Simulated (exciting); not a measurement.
# TiNi (Pm-3m) in exciting: a series of runs

The runs below take TiNi through band structure, with PBE, LDA.

Everything below comes from runs of exciting sodium. Logs are shortened: lines on timing, memory, paths and dates and some standing lists are left out, and cuts for length are marked.

### 1 The crystal as given

Symmetry: Pm-3m, No. 221, cubic system. The conventional cell has a = 2.988 Å, b = 2.988 Å, c = 2.988 Å, α = 90.00°, β = 90.00°, γ = 90.00°. Ni (site symmetry m-3m) is surrounded by 8 Ti at 2.59 Å. Around Ti (site symmetry m-3m) lie 8 Ni at 2.59 Å.

The cell comes from a database or a generator and needn't be the stable form of this composition.

### 2 Band structure, PBE, collinear spin, ferromagnetic start

The input, input.xml:

```xml
<input>
  <title>TiNi</title>
  <structure speciespath="./" tshift="false">
    <crystal scale="1">
      <basevect>5.646626627970 0.000000000000 0.000000000000</basevect>
      <basevect>0.000000000000 5.646626627970 0.000000000000</basevect>
      <basevect>0.000000000000 0.000000000000 5.646626627970</basevect>
    </crystal>
    <species speciesfile="Ni.xml" rmt="2">
      <atom coord="0.000000000000 0.000000000000 0.000000000000" bfcmt="0 0 -8"/>
    </species>
    <species speciesfile="Ti.xml" rmt="2">
      <atom coord="0.500000000000 0.500000000000 0.500000000000" bfcmt="0 0 -8"/>
    </species>
  </structure>
  <groundstate do="fromscratch" ngridk="9 9 9" rgkmax="9" gmaxvr="14" lmaxapw="10" lmaxmat="10" lmaxvr="8" xctype="GGA_PBE" stype="Fermi Dirac" swidth="0.00183747" nempty="28" ValenceRelativity="iora*" epsengy="1e-05" epspot="1e-05" maxscl="90" outputlevel="normal">
    <spin reducebf="0.5"/>
  </groundstate>
  <properties>
    <bandstructure>
      <plot1d>
        <path steps="80">
          <point coord="0 0 0" label="G"/>
          <point coord="0 0.5 0" label="X"/>
          <point coord="0.5 0.5 0" label="M"/>
          <point coord="0 0 0" label="G"/>
          <point coord="0.5 0.5 0.5" label="R"/>
          <point coord="0 0.5 0" label="X" breakafter="true"/>
          <point coord="0.5 0.5 0" label="M"/>
          <point coord="0.5 0.5 0.5" label="R"/>
        </path>
      </plot1d>
    </bandstructure>
    <chargedensityplot>
      <plot3d>
        <box grid="15 15 15">
          <origin coord="0 0 0"/>
          <point coord="1 0 0"/>
          <point coord="0 1 0"/>
          <point coord="0 0 1"/>
        </box>
      </plot3d>
    </chargedensityplot>
    <elfplot>
      <plot3d>
        <box grid="15 15 15">
          <origin coord="0 0 0"/>
          <point coord="1 0 0"/>
          <point coord="0 1 0"/>
          <point coord="0 0 1"/>
        </box>
      </plot3d>
    </elfplot>
    <exccplot>
      <plot3d>
        <box grid="15 15 15">
          <origin coord="0 0 0"/>
          <point coord="1 0 0"/>
          <point coord="0 1 0"/>
          <point coord="0 0 1"/>
        </box>
      </plot3d>
    </exccplot>
  </properties>
</input>
```

Potentials or basis: all-electron LAPW+lo, shipped species files, valence relativity iora*.

Started as:

```console
> OMP_NUM_THREADS=1 exciting_smp
```

INFO.OUT:

```text
================================================================================
EXCITING SODIUM started
[... 10 lines left out ...]

 Lattice vectors (cartesian) :
      5.6466266280      0.0000000000      0.0000000000
      0.0000000000      5.6466266280      0.0000000000
      0.0000000000      0.0000000000      5.6466266280

 Reciprocal lattice vectors (cartesian) :
      1.1127325607      0.0000000000      0.0000000000
      0.0000000000      1.1127325607      0.0000000000
      0.0000000000      0.0000000000      1.1127325607

 Unit cell volume                           :     180.0392584406
 Brillouin zone volume                      :       1.3777562493

 Species :    1 (Ni)
     parameters loaded from                 :    Ni.xml
     name                                   :    nickel
     nuclear charge                         :     -28.00000000
     electronic charge                      :      28.00000000
     atomic mass                            :  106991.52300000
     muffin-tin radius                      :       2.00000000
     # of radial points in muffin-tin       :     350

     atomic positions (lattice) :
       1 :   0.00000000  0.00000000  0.00000000

     magnetic fields (cartesian) :
       1 :   0.00000000  0.00000000 -8.00000000

 Species :    2 (Ti)
     parameters loaded from                 :    Ti.xml
     name                                   :    titanium
     nuclear charge                         :     -22.00000000
     electronic charge                      :      22.00000000
     atomic mass                            :   87256.20311000
     muffin-tin radius                      :       2.00000000
     # of radial points in muffin-tin       :     350

     atomic positions (lattice) :
       1 :   0.50000000  0.50000000  0.50000000

     magnetic fields (cartesian) :
       1 :   0.00000000  0.00000000 -8.00000000

 Total number of atoms per unit cell        :       2

 Spin treatment                             :    spin-polarised
 Global magnetic field (cartesian) :        0.00000000   0.00000000   0.00000000
 collinear magnetisation in z-direction

 Number of Bravais lattice symmetries       :      48
 Number of crystal symmetries               :      48

 k-point grid                               :       9    9    9
 Total number of k-points                   :      35
 k-point set is reduced with crystal symmetries

 R^MT_min * |G+k|_max (rgkmax)              :       9.00000000
 Species with R^MT_min                      :       1 (Ni)
 Maximum |G+k| for APW functions            :       4.50000000
 Maximum |G| for potential and density      :      14.00000000

 G-vector grid sizes                        :      27    27    27
 Total number of G-vectors                  :    8385

 Maximum angular momentum used for
     APW functions                          :      10
     computing H and O matrix elements      :      10
     potential and density                  :       8
     inner part of muffin-tin               :       2

 Total nuclear charge                       :     -50.00000000
 Total electronic charge                    :      50.00000000
 Total core charge                          :      22.00000000
 Total valence charge                       :      28.00000000

 Number of empty states                     :      28
 Total number of valence states             :      86

 Maximum Hamiltonian size                   :     313
 Maximum number of plane-waves              :     288
 Total number of local-orbitals             :      25

 Exchange-correlation type                  :      20
[... 23 lines left out ...]
+ SCF iteration number :    1                                                  +
++++++++++++++++++++++++++++++++++++++++++++++++++++++++++++++++++++++++++++++++
 Total energy                               :     -2381.30168022
 _______________________________________________________________
 Fermi energy                               :         0.38722905
 Kinetic energy                             :      2403.46844912
 Coulomb energy                             :     -4678.64302146
 Exchange energy                            :      -103.82289235
 Correlation energy                         :        -2.30421554
 No external B-field energy in total energy

 DOS at Fermi energy (states/Ha/cell)       :        65.13632330

 Electron charges :
     core                                   :        22.00000000
     core leakage                           :         0.00226675
     valence                                :        28.00000000
     interstitial                           :         4.00464885
     charge in muffin-tin spheres :
                  atom     1    Ni          :        27.03387378
                  atom     2    Ti          :        18.96147737
     total charge in muffin-tins            :        45.99535115
     total charge                           :        50.00000000

 Moments :
     interstitial                           :         0.16607659
     moment in muffin-tin spheres :
                  atom     1    Ni          :         0.32523827
                  atom     2    Ti          :         0.33045996
     total moment in muffin-tins            :         0.65569823
     total moment                           :         0.82177481

++++++++++++++++++++++++++++++++++++++++++++++++++++++++++++++++++++++++++++++++
+ SCF iteration number :    2                                                  +
++++++++++++++++++++++++++++++++++++++++++++++++++++++++++++++++++++++++++++++++
 Total energy                               :     -2346.68093261
 _______________________________________________________________
 Fermi energy                               :         0.40095199
 Kinetic energy                             :      2418.42058925
 Coulomb energy                             :     -4660.65544795
 Exchange energy                            :      -102.15073204
 Correlation energy                         :        -2.29534186
 No external B-field energy in total energy

 DOS at Fermi energy (states/Ha/cell)       :        95.82311832

 Electron charges :
     core                                   :        22.00000000
     core leakage                           :         0.00245485
     valence                                :        28.00000000
     interstitial                           :         4.78228624
     charge in muffin-tin spheres :
                  atom     1    Ni          :        24.50582473
                  atom     2    Ti          :        20.71188903
     total charge in muffin-tins            :        45.21771376
     total charge                           :        50.00000000

 Moments :
     interstitial                           :         0.12602959
     moment in muffin-tin spheres :
                  atom     1    Ni          :         1.12729417
                  atom     2    Ti          :         0.53898722
     total moment in muffin-tins            :         1.66628140
     total moment                           :         1.79231098

 RMS change in effective potential (target) :  0.381882      ( 0.100000E-04)
 Absolute change in total energy   (target) :   34.6207      ( 0.100000E-04)
 Charge distance                   (target) :  0.101573      ( 0.100000E-04)
[... 692 lines left out ...]
 Moments :
     interstitial                           :         0.00000740
     moment in muffin-tin spheres :
                  atom     1    Ni          :         0.00001364
                  atom     2    Ti          :         0.00001325
     total moment in muffin-tins            :         0.00002689
     total moment                           :         0.00003429

 RMS change in effective potential (target) :  0.737929E-07  ( 0.100000E-04)
 Absolute change in total energy   (target) :  0.121238E-05  ( 0.100000E-04)
 Charge distance                   (target) :  0.204405E-07  ( 0.100000E-04)

++++++++++++++++++++++++++++++++++++++++++++++++++++++++++++++++++++++++++++++++
+ SCF iteration number :   22                                                  +
++++++++++++++++++++++++++++++++++++++++++++++++++++++++++++++++++++++++++++++++
 Total energy                               :     -2374.67701476
 _______________________________________________________________
 Fermi energy                               :         0.37605212
 Kinetic energy                             :      2407.06010056
 Coulomb energy                             :     -4675.93995196
 Exchange energy                            :      -103.49502792
 Correlation energy                         :        -2.30213544
 No external B-field energy in total energy

 DOS at Fermi energy (states/Ha/cell)       :       101.37406048

 Electron charges :
     core                                   :        22.00000000
     core leakage                           :         0.00226980
     valence                                :        28.00000000
     interstitial                           :         4.10804814
     charge in muffin-tin spheres :
                  atom     1    Ni          :        26.39070343
                  atom     2    Ti          :        19.50124843
     total charge in muffin-tins            :        45.89195186
     total charge                           :        50.00000000

 Moments :
     interstitial                           :         0.00000765
     moment in muffin-tin spheres :
                  atom     1    Ni          :         0.00001389
                  atom     2    Ti          :         0.00001361
     total moment in muffin-tins            :         0.00002750
     total moment                           :         0.00003514

 RMS change in effective potential (target) :  0.216752E-07  ( 0.100000E-04)
 Absolute change in total energy   (target) :  0.818693E-05  ( 0.100000E-04)
 Charge distance                   (target) :  0.230382E-07  ( 0.100000E-04)

++++++++++++++++++++++++++++++++++++++++++++++++++++++++++++++++++++++++++++++++
| Convergency criteria checked for the last 2 iterations                       +
| Convergence targets achieved. Performing final SCF iteration                 +
++++++++++++++++++++++++++++++++++++++++++++++++++++++++++++++++++++++++++++++++
 Total energy                               :     -2374.67701223
 _______________________________________________________________
 Fermi energy                               :         0.37605213
 Kinetic energy                             :      2407.06010157
 Coulomb energy                             :     -4675.93995055
 Exchange energy                            :      -103.49502782
 Correlation energy                         :        -2.30213544
 No external B-field energy in total energy

 DOS at Fermi energy (states/Ha/cell)       :       101.37405970

 Electron charges :
     core                                   :        22.00000000
     core leakage                           :         0.00226980
     valence                                :        28.00000000
     interstitial                           :         4.10804817
     charge in muffin-tin spheres :
                  atom     1    Ni          :        26.39070334
                  atom     2    Ti          :        19.50124849
     total charge in muffin-tins            :        45.89195183
     total charge                           :        50.00000000

 Moments :
     interstitial                           :         0.00000748
     moment in muffin-tin spheres :
                  atom     1    Ni          :         0.00001359
                  atom     2    Ti          :         0.00001329
     total moment in muffin-tins            :         0.00002688
     total moment                           :         0.00003436

++++++++++++++++++++++++++++++++++++++++++++++++++++++++++++++++++++++++++++++++
[... 12 lines left out ...]
| EXCITING SODIUM stopped                                                      =
================================================================================
```

Run time: 4.3 min. Hardware: 1 thread of Arm Neoverse V1, shared host; peak memory 0.15 GiB.

Results:

| Item | Value |
| --- | --- |
| Free energy | -64618.2827 eV |
| Band gap on the k mesh | none (metal or under the smearing width) |
| Net moment | 0.00 μB per cell |
| All electrons inside the program's atomic spheres | Ni 26.39; Ti 19.50 (radii Ni 2.0, Ti 2.0 bohr) |

Levels at the corners of the path, in eV from the Fermi level:
Spin up:
| point | band 10 | band 11 | band 12 | band 13 | band 14 | band 15 | band 16 | band 17 | band 18 | band 19 |
| --- | --- | --- | --- | --- | --- | --- | --- | --- | --- | --- |
| Γ | -3.93 | -2.02 | -2.02 | -2.02 | 0.44 | 0.44 | 2.60 | 2.60 | 2.60 | 8.63 |
| X | -2.79 | -2.12 | -2.12 | -1.71 | -0.75 | -0.63 | 0.62 | 0.62 | 2.23 | 3.82 |
| M | -2.78 | -2.78 | -1.31 | -0.76 | 0.44 | 0.44 | 0.92 | 2.30 | 2.30 | 3.07 |
| Γ | -3.93 | -2.02 | -2.02 | -2.02 | 0.44 | 0.44 | 2.60 | 2.60 | 2.60 | 8.63 |
| R | -2.85 | -2.18 | -2.18 | -2.18 | -1.28 | -1.28 | 3.14 | 3.14 | 6.13 | 8.00 |
| X | -2.79 | -2.12 | -2.12 | -1.71 | -0.75 | -0.63 | 0.62 | 0.62 | 2.23 | 3.82 |
| M | -2.78 | -2.78 | -1.31 | -0.76 | 0.44 | 0.44 | 0.92 | 2.30 | 2.30 | 3.07 |
| R | -2.85 | -2.18 | -2.18 | -2.18 | -1.28 | -1.28 | 3.14 | 3.14 | 6.13 | 8.00 |
Spin down:
```csv
point,band 12,band 13,band 14,band 15,band 16,band 17
Γ,-2.02,-2.02,0.44,0.44,2.60,2.60
X,-2.12,-1.71,-0.75,-0.63,0.62,0.62
M,-1.31,-0.76,0.44,0.44,0.92,2.30
Γ,-2.02,-2.02,0.44,0.44,2.60,2.60
R,-2.18,-2.18,-1.28,-1.28,3.14,3.14
X,-2.12,-1.71,-0.75,-0.63,0.62,0.62
M,-1.31,-0.76,0.44,0.44,0.92,2.30
R,-2.18,-2.18,-1.28,-1.28,3.14,3.14
```

Caveat: the log's total energy holds no entropy term; the free energy is that total less TS from the occupations; the starting moments collapsed, and a magnetic state may lie lower.

(Part 1 of 2 ends here.)
